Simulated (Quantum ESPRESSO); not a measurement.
# AlP (F-43m) in Quantum ESPRESSO: further runs, part 2 of 3

Quantum ESPRESSO 7.5. The steps go on from the part before.

### 3 Wannier functions, LDA

Contents of pw.in:

```
&CONTROL
  calculation = 'scf'
  prefix = 'pwscf'
  outdir = './tmp'
  pseudo_dir = './pseudo'
  tprnfor = .true.
  tstress = .true.
  disk_io = 'low'
/
&SYSTEM
  ibrav = 0
  nat = 2
  ntyp = 2
  ecutwfc = 48
  nbnd = 9
  occupations = 'smearing'
  smearing = 'fd'
  degauss = 0.00367493
/
&ELECTRONS
  conv_thr = 4d-10
  electron_maxstep = 120
  mixing_beta = 0.5
/
ATOMIC_SPECIES
P     30.9738 P.upf
Al    26.9815 Al.upf
CELL_PARAMETERS angstrom
   0.0000000000    2.7255000000    2.7255000000
   2.7255000000    0.0000000000    2.7255000000
   2.7255000000    2.7255000000    0.0000000000
ATOMIC_POSITIONS crystal
P      0.7500000000    0.7500000000    0.7500000000
Al     0.0000000000    0.0000000000    0.0000000000
K_POINTS automatic
6 6 6 0 0 0
```

Contents of nscf.in:

```
&CONTROL
  calculation = 'nscf'
  prefix = 'pwscf'
  outdir = './tmp'
  pseudo_dir = './pseudo'
  disk_io = 'low'
/
&SYSTEM
  ibrav = 0
  nat = 2
  ntyp = 2
  ecutwfc = 48
  nbnd = 6
  occupations = 'smearing'
  smearing = 'fd'
  degauss = 0.00367493
  nosym = .true.
  noinv = .true.
/
&ELECTRONS
  conv_thr = 1d-09
  electron_maxstep = 120
  mixing_beta = 0.5
  diago_full_acc = .true.
/
ATOMIC_SPECIES
P     30.9738 P.upf
Al    26.9815 Al.upf
CELL_PARAMETERS angstrom
   0.0000000000    2.7255000000    2.7255000000
   2.7255000000    0.0000000000    2.7255000000
   2.7255000000    2.7255000000    0.0000000000
ATOMIC_POSITIONS crystal
P      0.7500000000    0.7500000000    0.7500000000
Al     0.0000000000    0.0000000000    0.0000000000
K_POINTS crystal
125
  0.00000000   0.00000000   0.00000000 8.00000000e-03
  0.00000000   0.00000000   0.20000000 8.00000000e-03
  0.00000000   0.00000000   0.40000000 8.00000000e-03
  0.00000000   0.00000000   0.60000000 8.00000000e-03
  0.00000000   0.00000000   0.80000000 8.00000000e-03
  0.00000000   0.20000000   0.00000000 8.00000000e-03
[... 117 lines left out ...]
  0.80000000   0.80000000   0.60000000 8.00000000e-03
  0.80000000   0.80000000   0.80000000 8.00000000e-03
```

Contents of pw2wan.in:

```
&INPUTPP
  prefix = 'pwscf'
  outdir = './tmp'
  seedname = 'w'
  write_mmn = .true.
  write_amn = .true.
  scdm_proj = .true.
  scdm_entanglement = 'isolated'
/
```

Contents of bands.in:

```
&CONTROL
  calculation = 'bands'
  prefix = 'pwscf'
  outdir = './tmp'
  pseudo_dir = './pseudo'
  disk_io = 'low'
/
&SYSTEM
  ibrav = 0
  nat = 2
  ntyp = 2
  ecutwfc = 48
  nbnd = 6
  occupations = 'smearing'
  smearing = 'fd'
  degauss = 0.00367493
/
&ELECTRONS
  conv_thr = 1d-08
  electron_maxstep = 120
  mixing_beta = 0.5
  diago_full_acc = .true.
/
ATOMIC_SPECIES
P     30.9738 P.upf
Al    26.9815 Al.upf
CELL_PARAMETERS angstrom
   0.0000000000    2.7255000000    2.7255000000
   2.7255000000    0.0000000000    2.7255000000
   2.7255000000    2.7255000000    0.0000000000
ATOMIC_POSITIONS crystal
P      0.7500000000    0.7500000000    0.7500000000
Al     0.0000000000    0.0000000000    0.0000000000
K_POINTS crystal
77
  0.00000000   0.00000000   0.00000000 1
  0.04166700   0.00000000   0.04166700 1
  0.08333300   0.00000000   0.08333300 1
  0.12500000   0.00000000   0.12500000 1
  0.16666700   0.00000000   0.16666700 1
  0.20833300   0.00000000   0.20833300 1
[... 69 lines left out ...]
  0.53125000   0.06250000   0.53125000 1
  0.50000000   0.00000000   0.50000000 1
```

Contents of w.win:

```
num_wann = 4
num_bands = 4
auto_projections = true
num_iter = 0
conv_tol = 1.0d-9
conv_window = 4
num_print_cycles = 40
fermi_energy = 5.6105
bands_plot = true
write_hr = true
mp_grid = 5 5 5
exclude_bands = 5-6
begin unit_cell_cart
ang
  0.0000000000   2.7255000000   2.7255000000
  2.7255000000   0.0000000000   2.7255000000
  2.7255000000   2.7255000000   0.0000000000
end unit_cell_cart
begin atoms_frac
P    0.7500000000   0.7500000000   0.7500000000
Al   0.0000000000   0.0000000000   0.0000000000
end atoms_frac
begin kpoint_path
G   0.0000000000   0.0000000000   0.0000000000  X   0.5000000000   0.0000000000   0.5000000000
X   0.5000000000   0.0000000000   0.5000000000  W   0.5000000000   0.2500000000   0.7500000000
W   0.5000000000   0.2500000000   0.7500000000  K   0.3750000000   0.3750000000   0.7500000000
K   0.3750000000   0.3750000000   0.7500000000  G   0.0000000000   0.0000000000   0.0000000000
G   0.0000000000   0.0000000000   0.0000000000  L   0.5000000000   0.5000000000   0.5000000000
L   0.5000000000   0.5000000000   0.5000000000  U   0.6250000000   0.2500000000   0.6250000000
U   0.6250000000   0.2500000000   0.6250000000  W   0.5000000000   0.2500000000   0.7500000000
W   0.5000000000   0.2500000000   0.7500000000  L   0.5000000000   0.5000000000   0.5000000000
L   0.5000000000   0.5000000000   0.5000000000  K   0.3750000000   0.3750000000   0.7500000000
U   0.6250000000   0.2500000000   0.6250000000  X   0.5000000000   0.0000000000   0.5000000000
end kpoint_path
bands_num_points = 12
begin kpoints
  0.00000000   0.00000000   0.00000000
  0.00000000   0.00000000   0.20000000
  0.00000000   0.00000000   0.40000000
  0.00000000   0.00000000   0.60000000
  0.00000000   0.00000000   0.80000000
  0.00000000   0.20000000   0.00000000
[... 117 lines left out ...]
  0.80000000   0.80000000   0.60000000
  0.80000000   0.80000000   0.80000000
end kpoints
```

Potentials or basis: PseudoDojo 0.4.1 SR LDA stringent.

Started as:

```console
> OMP_NUM_THREADS=1 pw.x -in pw.in > pw.out
> OMP_NUM_THREADS=1 pw.x -in nscf.in > nscf.out
> wannier90.x -pp w
> OMP_NUM_THREADS=1 pw2wannier90.x -in pw2wan.in > pw2wan.out
> wannier90.x w
> OMP_NUM_THREADS=1 pw.x -in bands.in > bands.out
```

pw.out:

```text
This program is part of the open-source Quantum ESPRESSO suite
     for quantum simulation of materials; please cite
[... 9 lines left out ...]
     --------------------
     sticks:   dense  smooth     PW     G-vecs:    dense   smooth      PW
     Sum         703     703    211                12339    12339    2085

     Using Slab Decomposition

     bravais-lattice index     =            0
     lattice parameter (alat)  =       7.2838  a.u.
     unit-cell volume          =     273.2531 (a.u.)^3
     number of atoms/cell      =            2
     number of atomic types    =            2
     number of electrons       =         8.00
     number of Kohn-Sham states=            9
     kinetic-energy cutoff     =      48.0000  Ry
     charge density cutoff     =     192.0000  Ry
     scf convergence threshold =      4.0E-10
     mixing beta               =       0.5000
     number of iterations used =            8  plain     mixing
     Exchange-correlation= SLA  PW   NOGX NOGC
                           (   1   4   0   0   0   0   0)

     celldm(1)=   7.283834  celldm(2)=   0.000000  celldm(3)=   0.000000
     celldm(4)=   0.000000  celldm(5)=   0.000000  celldm(6)=   0.000000

     crystal axes: (cart. coord. in units of alat)
               a(1) = (   0.000000   0.707107   0.707107 )
               a(2) = (   0.707107   0.000000   0.707107 )
               a(3) = (   0.707107   0.707107   0.000000 )

     reciprocal axes: (cart. coord. in units 2 pi/alat)
               b(1) = ( -0.707107  0.707107  0.707107 )
               b(2) = (  0.707107 -0.707107  0.707107 )
               b(3) = (  0.707107  0.707107 -0.707107 )

[... 69 lines left out ...]
     estimated scf accuracy    <       0.09563222 Ry
[... 43 lines left out ...]
     iteration #  8     ecut=    48.00 Ry     beta= 0.50
     Davidson diagonalization with overlap
     ethr =  1.25E-10,  avg # of iterations =  2.0

     End of self-consistent calculation

          k = 0.0000 0.0000 0.0000 (  1471 PWs)   bands (ev):

    -6.6523   4.8901   4.8901   4.8901   8.0198   9.3693   9.3693   9.3693
    13.6963

          k = 0.1179 0.1179-0.1179 (  1525 PWs)   bands (ev):
[... 31 lines left out ...]
    -5.0433   0.0499   2.6230   4.0573   8.5181   9.9003  10.4608  12.4957
    13.3320

          k = 0.0000-0.2357 0.2357 (  1530 PWs)   bands (ev):

    -5.8669   1.7992   3.2321   4.5802   9.1287   9.8141  10.1212  10.9490
    12.0281

          k = 0.4714 0.0000-0.0000 (  1544 PWs)   bands (ev):
[... 11 lines left out ...]
    -4.4416  -0.0635   1.2981   3.4029   7.5943  11.1866  12.3908  12.5870
    13.6694

          k =-0.7071 0.0000 0.0000 (  1572 PWs)   bands (ev):

    -4.2737  -0.4821   2.7606   2.7606   6.3309   7.2253  15.8080  15.8080
    16.7462

          k =-0.2357-0.4714 0.7071 (  1536 PWs)   bands (ev):
[... 6 lines left out ...]
    -4.4406  -0.1615   1.7070   2.8721   8.8413   9.7503  11.6825  12.4443
    13.6668

          k =-0.7071 0.2357 0.0000 (  1536 PWs)   bands (ev):

    -4.2351  -0.2106   1.9315   2.1733   8.0988   9.0942  12.4386  12.7899
    15.9907

     the Fermi energy is     5.6117 ev

!    total energy              =     -18.72366793 Ry
     estimated scf accuracy    <          3.4E-11 Ry
     smearing contrib. (-TS)   =      -0.00000000 Ry
     internal energy E=F+TS    =     -18.72366792 Ry

     The total energy is F=E-TS. E is the sum of the following terms:
     one-electron contribution =       3.26357562 Ry
     hartree contribution      =       1.82823602 Ry
     xc contribution           =      -6.34676901 Ry
     ewald contribution        =     -17.46871055 Ry

     convergence has been achieved in   8 iterations

     Forces acting on atoms (cartesian axes, Ry/au):

     atom    1 type  1   force =    -0.00000000   -0.00000000    0.00000000
     atom    2 type  2   force =     0.00000000   -0.00000000    0.00000000

     Total force =     0.000000     Total SCF correction =     0.000000

     Computing stress (Cartesian axis) and pressure

          total   stress  (Ry/bohr**3)                   (kbar)     P=      -11.41
  -0.00007757   0.00000000   0.00000000          -11.41        0.00        0.00
   0.00000000  -0.00007757   0.00000000            0.00      -11.41        0.00
   0.00000000   0.00000000  -0.00007757            0.00        0.00      -11.41

=------------------------------------------------------------------------------=
   JOB DONE.
=------------------------------------------------------------------------------=
```

It took 14 s on 1 thread of AMD EPYC 9R45 (Zen 5), shared host; peak memory 0.09 GiB.

Results:

| Quantity | Value |
| --- | --- |
| Free energy | -254.7485 eV |
| Pressure | -1.1 GPa |
| Band gap on the k mesh | 1.44 eV, indirect (least direct gap 3.13 eV) |
| Band gap along the path | 1.44 eV, indirect (least direct gap 3.13 eV) |
| Total Wannier spread | 6.69 Å² over 4 functions |
| RMS miss of the Wannier bands | 0.059 eV |

Levels at the corners of the path, in eV from the valence-band top:
```tsv
point	band 1	band 2	band 3	band 4	band 5	band 6
Γ	-11.54	0.00	0.00	0.00	3.13	4.48
X	-9.16	-5.37	-2.13	-2.13	1.44	2.34
W	-9.11	-4.98	-3.23	-2.87	4.23	5.86
K	-9.19	-5.08	-3.48	-1.76	2.31	5.01
Γ	-11.54	0.00	0.00	0.00	3.13	4.48
L	-9.84	-5.60	-0.77	-0.77	2.67	4.74
U	-9.19	-5.08	-3.48	-1.76	2.31	5.01
W	-9.11	-4.98	-3.23	-2.87	4.23	5.86
L	-9.84	-5.60	-0.77	-0.77	2.67	4.74
K	-9.19	-5.08	-3.48	-1.76	2.31	5.01
U	-9.19	-5.08	-3.48	-1.76	2.31	5.01
X	-9.16	-5.37	-2.13	-2.13	1.44	2.34
```

Wannier functions:
| function | nearest atom | distance (Å) | spread (Å²) | on-site energy from the reference level (eV) |
| --- | --- | --- | --- | --- |
| 1 | 1 P | 0.81 | 1.70 | -5.10 |
| 2 | 1 P | 0.81 | 1.67 | -5.20 |
| 3 | 1 P | 0.81 | 1.68 | -5.18 |
| 4 | 1 P | 0.82 | 1.65 | -5.29 |

Parts of the spread (Å²): invariant 5.78, diagonal 0.061, off-diagonal 0.85, total 6.69. Against the direct bands the interpolation misses by 59 meV (root mean square) and 160 meV at most, for states up to 1 eV over the reference level.

(Continued in part 3 of 3.)
